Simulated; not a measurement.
Starting structure, Ag put at a top P site (InP, Fm-3m (No. 225), (1 1 0) face):

```
CELL_PARAMETERS angstrom
3.86019 0.00000 0.00000
0.00000 5.45913 0.00000
0.00000 0.00000 24.79029
ATOMIC_POSITIONS crystal
In 0.50000 0.50000 0.34288
P 0.50000 0.00000 0.34288
In 0.00000 0.00000 0.42073
P 0.00000 0.50000 0.42073
In 0.50000 0.50000 0.50622
P 0.50000 0.00000 0.50077
In 0.00000 0.00000 0.57282
P 0.00000 0.50000 0.57780
Ag 0.00000 0.50000 0.67945
```

The calculation used an electronic-structure code, DFT PBEsol, scalar-relativistic, plane waves, PAW. Cutoff 420 eV; k points 8×6×1 on the computed 9-atom cell (Γ-centred); Gaussian smearing, width 0.10 eV; no spin polarisation. The cell repeats along c with a dipole correction in the vacuum.

Atoms 1, 2, 3, 4 (counted from 1) are held. The cell is fixed. Force threshold 0.03 eV/Å.

| step | E − E_final (eV) | largest force (eV/Å) |
| --- | --- | --- |
| 1 | 0.145 | 1.045 |
| 2 | 0.022 | 0.489 |
| 3 | 0.012 | 0.438 |
| 4 | 0.000 | 0.015 |
| 5 | 0.000 | 0.014 |

(1) What is the final structure?

The end is the local minimum or symmetric point that this start leads to. The slab is only 5.8 Å thick, so the energy isn't converged with thickness.

## Answers

(1)
```yaml
crystal:
  lattice:
    - [3.86019, 0.00000, 0.00000]
    - [0.00000, 5.45913, 0.00000]
    - [0.00000, 0.00000, 24.79029]
  atoms:
    - { symbol: In, position: [0.50000, 0.50000, 0.34288] }
    - { symbol: P, position: [0.50000, 0.00000, 0.34288] }
    - { symbol: In, position: [0.00000, 0.00000, 0.42073] }
    - { symbol: P, position: [0.00000, 0.50000, 0.42073] }
    - { symbol: In, position: [0.50000, 0.50000, 0.49984] }
    - { symbol: P, position: [0.50000, 0.00000, 0.49876] }
    - { symbol: In, position: [0.00000, 0.00000, 0.56998] }
    - { symbol: P, position: [0.00000, 0.50000, 0.57432] }
    - { symbol: Ag, position: [0.00000, 0.50000, 0.66786] }
```

The reference crystal is the rock-salt form of InP, which isn't its usual structure.

Cost: 1 run of about 2.7 core-minutes, on Intel Xeon 6975P-C (Granite Rapids) (shared hosts).